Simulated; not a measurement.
# PNO: where the heat goes in a short trajectory

Level of theory: DFT PBEsol, scalar-relativistic, plane waves, PAW. Settings: plane waves to 420 eV, k-mesh 2×2×2 (shifted by 0.5, 0.5, 0.5 steps), Fermi–Dirac smearing 0.026 eV. The mesh is coarse. No spin polarisation.

24 atoms start on the lattice sites below (V = 304.5 Å³, 1.00 times the source cell's; static pressure 0.01 GPa, largest force component 0.00 eV/Å) with velocities drawn for 300 K; Langevin thermostat aiming at the same temperature, fixed cell, 226 steps of 2 fs.

```
P N O
1.0
     6.58685    0.00000    0.00988
     0.00000   -6.59667    0.00000
    -0.51176    0.00000   -7.00945
P N O
8 8 8
Cartesian
  2.1821 -5.6733 -3.5000
  5.4755 -2.3750 -3.4951
  1.9262 -2.3750 -7.0047
  5.2196 -5.6733 -6.9998
  0.6633 -0.9233 -1.7501
  3.9567 -4.2217 -1.7452
  0.4074 -4.2217 -5.2549
  3.7008 -0.9233 -5.2499
  2.6814 -4.4804 -2.6186
  5.9748 -1.1820 -2.6136
  2.4255 -1.1820 -6.1233
  5.7189 -4.4804 -6.1184
  1.1626 -2.1163 -0.8687
  4.4560 -5.4146 -0.8638
  0.9067 -5.4146 -4.3734
  4.2001 -2.1163 -4.3685
  0.3883 -6.1914 -0.8822
  3.6817 -2.8931 -0.8773
  0.1324 -2.8931 -4.3869
  3.4259 -6.1914 -4.3820
  1.9071 -0.4053 -2.6321
  5.2005 -3.7036 -2.6272
  1.6512 -3.7036 -6.1368
  4.9446 -0.4053 -6.1319
```

```
t (fs) T (K) kinetic energy (meV/atom) potential energy over the first frame (meV/atom) P with the kinetic part (GPa)
   0.0    288                       37.2                                               0.0                           0.32
  32.0    222                       28.7                                              37.3                          -0.28
  64.0    216                       27.9                                              39.1                          -0.83
  96.0    274                       35.4                                              36.4                           2.72
 128.0    277                       35.8                                              38.5                           0.07
 160.0    305                       39.4                                              38.3                           0.48
 192.0    320                       41.4                                              46.4                           0.43
 224.0    310                       40.0                                              40.2                           0.43
 256.0    344                       44.5                                              37.1                           1.71
 288.0    298                       38.5                                              48.0                          -1.62
 320.0    349                       45.1                                              41.2                           1.05
 352.0    342                       44.2                                              38.0                           2.72
 384.0    344                       44.4                                              34.3                          -1.40
 416.0    295                       38.1                                              24.7                           1.84
 448.0    220                       28.4                                              35.6                          -0.95
```

T counts 3N degrees of freedom. Means over every step of the second half, not only the rows shown: T = 299 K, kinetic energy 38.7 meV/atom, potential energy 39.2 meV/atom, P = 0.52 GPa.

Q: Does the potential energy follow equipartition for harmonic vibrations?

A: In a harmonic crystal each vibration holds as much potential as kinetic energy on average; T is counted on all 3N degrees of freedom here, and the thermostat also drives the centre of mass, which has no potential energy, so the share is (N − 1)/N of the kinetic energy, 37.1 meV/atom. The run has 39.2, a ratio of 1.06. That is near one, as for a crystal vibrating about its sites. So short a run gives a rough mean.

Q: Split the rise of pressure into the kinetic part and the rest. Can a thermal Grüneisen parameter be estimated?

A: The program counts the kinetic part as N k_B T/V = 0.33 GPa. The pressure lies 0.51 GPa over the static one in all, so the forces add 0.18 GPa. For a harmonic mode with ω ∝ V^(−γ) and an amplitude that scales with the cell, the forces add (2γ − 2/3)U/V, which needs no equipartition; when U equals the kinetic energy K, this and the kinetic part 2K/(3V) sum to the Mie–Grüneisen γE_th/V. With U = N × 39.2 meV, γ = 1/3 + V ΔP_forces/(2U) = 0.52, for harmonic vibrations a mean over the modes weighted by their potential energy, for uniform scaling of the cell (in a layered or otherwise anisotropic crystal this differs from γ under hydrostatic pressure). Most solids fall between 1 and 3, and tetrahedral, framework and layered ones often lower; anharmonic motion and pressure swings in a cell of 24 atoms make this value uncertain by tenths or more.

Cost: 1 run of about 45 core-minutes (earlier runs that led there not counted), on Arm Neoverse V1 (shared hosts).